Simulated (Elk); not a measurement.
TeRh: Fourier components of the all-electron density

```
Te Rh
1.0
     3.99000    0.00000    0.00000
    -1.99500    3.45544    0.00000
     0.00000    0.00000    5.66000
Te Rh
2 2
Direct
  0.33333 0.66667 0.25000
  0.66667 0.33333 0.75000
  0.00000 0.00000 0.00000
  0.00000 0.00000 0.50000
```

Atoms are numbered in the order listed.

The conventional cell has a = 3.990 Å, b = 3.990 Å, c = 5.660 Å, α = 90.00°, β = 90.00°, γ = 120.00°. Around Te (atom 1) lie 6 Rh at 2.70 Å. Around Rh (atom 3) lie 6 Te at 2.70 Å and 2 Rh at 2.83 Å.

The geometry is COD entry 9008916, unchecked; take it as a test cell.

No spin–orbit coupling, which matters for the heavy atoms here.

Method: DFT, PBE, all-electron APW+lo, Dirac cores, scalar-relativistic bands in Elk 11.2.3 with local patches.

Sampling and basis: a Γ-centred 10×10×6 k mesh, Fermi–Dirac smearing of 0.0816 eV, R·Kmax = 8 on the mean sphere radius, lmax = 10, no spin polarisation; no run of a second program bears this one out, and levels, gaps and moments can depend on Elk's basis and start.

|F| is in electrons for the cell listed above (4 atoms), for atoms at rest (no thermal factor, no anomalous dispersion); h k l refer to that cell's reciprocal vectors, one member of each set of equal d and |F|.

Which of the first 30 sets of reflections (by falling d) are absent or weaker than 0.005 e?

0 0 1, 0 0 3, 1 1 1, 1 1 -3, 0 0 5, 2 -1 5.

List the first reflections with d and |F|.


```json
{"h k l": "0 0 1", "count": "2", "d (Å)": "5.6600", "sin θ/λ (1/Å)": "0.088", "F modulus (e)": "0.00"}
{"h k l": "1 0 0", "count": "6", "d (Å)": "3.4554", "sin θ/λ (1/Å)": "0.145", "F modulus (e)": "33.51"}
{"h k l": "1 -1 -1", "count": "12", "d (Å)": "2.9493", "sin θ/λ (1/Å)": "0.170", "F modulus (e)": "75.48"}
{"h k l": "0 0 2", "count": "2", "d (Å)": "2.8300", "sin θ/λ (1/Å)": "0.177", "F modulus (e)": "11.33"}
{"h k l": "0 1 -2", "count": "12", "d (Å)": "2.1894", "sin θ/λ (1/Å)": "0.228", "F modulus (e)": "108.50"}
{"h k l": "1 1 0", "count": "6", "d (Å)": "1.9950", "sin θ/λ (1/Å)": "0.251", "F modulus (e)": "143.34"}
{"h k l": "0 0 3", "count": "2", "d (Å)": "1.8867", "sin θ/λ (1/Å)": "0.265", "F modulus (e)": "0.00"}
{"h k l": "1 1 1", "count": "12", "d (Å)": "1.8815", "sin θ/λ (1/Å)": "0.266", "F modulus (e)": "0.00"}
{"h k l": "0 2 0", "count": "6", "d (Å)": "1.7277", "sin θ/λ (1/Å)": "0.289", "F modulus (e)": "25.38"}
{"h k l": "1 0 3", "count": "12", "d (Å)": "1.6559", "sin θ/λ (1/Å)": "0.302", "F modulus (e)": "62.35"}
{"h k l": "0 2 1", "count": "12", "d (Å)": "1.6524", "sin θ/λ (1/Å)": "0.303", "F modulus (e)": "62.20"}
{"h k l": "2 -1 2", "count": "12", "d (Å)": "1.6306", "sin θ/λ (1/Å)": "0.307", "F modulus (e)": "10.96"}
{"h k l": "2 -2 -2", "count": "12", "d (Å)": "1.4746", "sin θ/λ (1/Å)": "0.339", "F modulus (e)": "91.95"}
{"h k l": "0 0 4", "count": "2", "d (Å)": "1.4150", "sin θ/λ (1/Å)": "0.353", "F modulus (e)": "123.54"}
{"h k l": "1 1 -3", "count": "12", "d (Å)": "1.3708", "sin θ/λ (1/Å)": "0.365", "F modulus (e)": "0.00"}
{"h k l": "1 0 -4", "count": "12", "d (Å)": "1.3095", "sin θ/λ (1/Å)": "0.382", "F modulus (e)": "22.04"}
{"h k l": "2 -3 0", "count": "12", "d (Å)": "1.3060", "sin θ/λ (1/Å)": "0.383", "F modulus (e)": "21.97"}
{"h k l": "2 0 3", "count": "12", "d (Å)": "1.2742", "sin θ/λ (1/Å)": "0.392", "F modulus (e)": "54.97"}
{"h k l": "2 1 1", "count": "24", "d (Å)": "1.2726", "sin θ/λ (1/Å)": "0.393", "F modulus (e)": "54.96"}
{"h k l": "1 -3 -2", "count": "24", "d (Å)": "1.1858", "sin θ/λ (1/Å)": "0.422", "F modulus (e)": "81.82"}
{"h k l": "1 -2 -4", "count": "12", "d (Å)": "1.1542", "sin θ/λ (1/Å)": "0.433", "F modulus (e)": "110.66"}
{"h k l": "0 3 0", "count": "6", "d (Å)": "1.1518", "sin θ/λ (1/Å)": "0.434", "F modulus (e)": "110.49"}
{"h k l": "0 0 5", "count": "2", "d (Å)": "1.1320", "sin θ/λ (1/Å)": "0.442", "F modulus (e)": "0.00"}
{"h k l": "0 3 1", "count": "12", "d (Å)": "1.1287", "sin θ/λ (1/Å)": "0.443", "F modulus (e)": "0.11"}
{"h k l": "2 0 -4", "count": "12", "d (Å)": "1.0947", "sin θ/λ (1/Å)": "0.457", "F modulus (e)": "19.90"}
{"h k l": "1 -1 5", "count": "12", "d (Å)": "1.0757", "sin θ/λ (1/Å)": "0.465", "F modulus (e)": "49.85"}
{"h k l": "2 1 -3", "count": "24", "d (Å)": "1.0738", "sin θ/λ (1/Å)": "0.466", "F modulus (e)": "49.93"}
{"h k l": "0 3 -2", "count": "12", "d (Å)": "1.0668", "sin θ/λ (1/Å)": "0.469", "F modulus (e)": "9.05"}
{"h k l": "2 2 0", "count": "6", "d (Å)": "0.9975", "sin θ/λ (1/Å)": "0.501", "F modulus (e)": "101.30"}
{"h k l": "2 -1 5", "count": "12", "d (Å)": "0.9845", "sin θ/λ (1/Å)": "0.508", "F modulus (e)": "0.00"}
```

What is F(000)?

The number of electrons in the cell, 194.

Time and hardware: the Elk run behind this (4 atoms in its input) needed 3.5 min of wall time on one thread of Arm Neoverse V2. The command was `OMP_NUM_THREADS=1 elk`. The host was shared with other jobs, which can slow a run.
